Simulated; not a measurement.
TlCl: band structure with PBE

Crystal: TlCl.

```
Tl Cl
1.0
     3.83400    0.00000    0.00000
     0.00000    3.83400    0.00000
     0.00000    0.00000    3.83400
Tl Cl
1 1
Cartesian
  0.0000 0.0000 0.0000
  1.9170 1.9170 1.9170
```

* Program: an electronic-structure code
* Task: band structure
* Functional: PBE
* Potentials or basis: all-electron LAPW, scalar-relativistic
* Cutoff: 146 eV (chosen from the basis error)
* Basis error allowed: 0.001 eV/atom
* k mesh: 7 × 7 × 7
* Occupations: fermi-dirac, width 0.05 eV
* Spin: no spin polarisation

```yaml
Pressure: 1.3 GPa
Band_gap_along_the_path: 2.08 eV, direct
```

Levels at the corners of the path, in eV from the valence-band top:
| point | band 22 | band 23 | band 24 | band 25 | band 26 | band 27 | band 28 | band 29 |
| --- | --- | --- | --- | --- | --- | --- | --- | --- |
| Γ | -4.55 | -1.53 | -1.53 | -1.53 | 7.79 | 7.79 | 7.82 | 7.82 |
| X | -5.45 | -1.10 | -1.10 | 0.00 | 2.08 | 6.55 | 6.55 | 8.72 |
| M | -3.36 | -3.00 | -3.00 | -1.06 | 4.88 | 4.88 | 8.39 | 8.47 |
| Γ | -4.55 | -1.53 | -1.53 | -1.53 | 7.79 | 7.79 | 7.82 | 7.82 |
| R | -2.15 | -2.02 | -2.02 | -2.02 | 2.53 | 2.53 | 2.53 | 12.83 |
| X | -5.45 | -1.10 | -1.10 | 0.00 | 2.08 | 6.55 | 6.55 | 8.72 |

Wall time 5.8 s on 1 thread of Intel(R) Xeon(R) Platinum 8488C (Sapphire Rapids) (shared host), peak memory 0.31 GiB.

Caveat: spin-orbit coupling is left out, which moves the levels of the heavy elements.
